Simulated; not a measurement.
**Nb3Sb from LDA upwards**

The starting cell is an entry of the Crystallography Open Database (1964):

```yaml
crystal:
  lattice:
    - [5.26430, 0.00000, 0.00000]
    - [0.00000, 5.26430, 0.00000]
    - [0.00000, 0.00000, 5.26430]
  atoms:
    - { symbol: Nb, position: [0.25000, 0.00000, 0.50000] }
    - { symbol: Nb, position: [0.50000, 0.75000, 0.00000] }
    - { symbol: Nb, position: [0.75000, 0.00000, 0.50000] }
    - { symbol: Nb, position: [0.50000, 0.25000, 0.00000] }
    - { symbol: Nb, position: [0.00000, 0.50000, 0.75000] }
    - { symbol: Nb, position: [0.00000, 0.50000, 0.25000] }
    - { symbol: Sb, position: [0.00000, 0.00000, 0.00000] }
    - { symbol: Sb, position: [0.50000, 0.50000, 0.50000] }
```

Atoms and cell were relaxed at zero pressure with plane-wave PAW DFT (one set of PAW datasets, made under PBE, for all functionals; 420 eV, r2SCAN 500 eV; 6×6×6 Γ-centred mesh, fermi-dirac occupations of width 0.100 eV; no spin polarisation, no spin-orbit coupling, no dispersion correction), keeping the symmetry (Pm-3n, No. 223).

Problem. How do the functionals compare with each other and with the entry?

Solution. The relaxed conventional cells:

```csv
functional,a (Å),volume (Å³/atom),formation energy (eV/atom)
LDA,5.202,17.60,-0.335
PBEsol,5.237,17.95,-0.340
PBE,5.295,18.56,-0.288
r2SCAN,5.281,18.41,-0.362
the entry,5.264,18.24,–
```

LDA gives the smallest volume and PBE the largest, 5.4 % more, the usual order, since LDA overbinds and PBE's gradient terms loosen the lattice. Against the entry's volume: LDA -3.5 %, PBEsol -1.6 %, PBE +1.8 %, r2SCAN +1.0 %. No verdict is drawn from this: the entry is old or was flagged in a check, so the entry may be off as well as the functionals. The formation energies span 0.07 eV an atom, lowest under r2SCAN.

Caveats: each relaxation keeps the start's symmetry, so a distorted cell may lie lower; computed cells are at 0 K with fixed nuclei, while the entry holds thermal expansion, often some tenths of a per cent in volume and more in soft crystals; formation energies are at zero smearing against the elements' usual phases under the same functional, gases as free molecules, uncorrected.

Cost: 5 timed runs behind this (inputs of 8 atoms) needed 37 to 69 s of wall time each (median 45 s), on 2 threads of Intel Xeon Platinum 8259CL (Skylake/Cascade Lake). Launch command: `dft run input.yaml --threads 2 --pin off --max-ram 5632MiB --backend cpu --events-out ev --progress --plain --runs-dir out`. The hosts were shared, and the program was a development build.
